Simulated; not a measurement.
The system is ZnSiP2.

```xyz
8
Lattice="-2.6867 2.6867 5.2300 2.6867 -2.6867 5.2300 2.6867 2.6867 -5.2300" Properties=species:S:1:pos:R:3 pbc="T T T"
Zn    0.0000    2.6867    2.6150
Zn    0.0000    0.0000    0.0000
P     1.3434   -1.2504    3.9225
P     1.3434    3.9371   -1.3075
P     1.2504    1.3434    6.5375
P     1.4363    1.3434    1.3075
Si    2.6867    0.0000    2.6150
Si    0.0000    0.0000    5.2300
```

The cell is a database's computed one.

Program: an electronic-structure code. Alike in all runs: potentials or basis all-electron LAPW, scalar-relativistic; no spin polarisation; cell as given; k mesh 7 × 7 × 7; smearing fermi-dirac 0.05 eV.

Question: Order these runs on this cell by their pressure, lowest first.
A. level PBEsol; cutoff (eV) 280; basis error allowed 0.001 eV/atom
B. level LDA; cutoff (eV) 256; basis error allowed 0.002 eV/atom
C. level PBE; cutoff (eV) 255; basis error allowed 0.002 eV/atom

Answer: B (-2.8 GPa), A (-0.7 GPa), C (2.2 GPa).

Not every run made on this cell is shown here.

Time and hardware: 3 timed runs behind this (inputs of 8 atoms) took 63 to 89 s of wall time each, on 4 threads of Arm Neoverse V1 or Intel Xeon Platinum 8375C (Ice Lake). The hosts were shared, so the times are rough. The program was a development build.
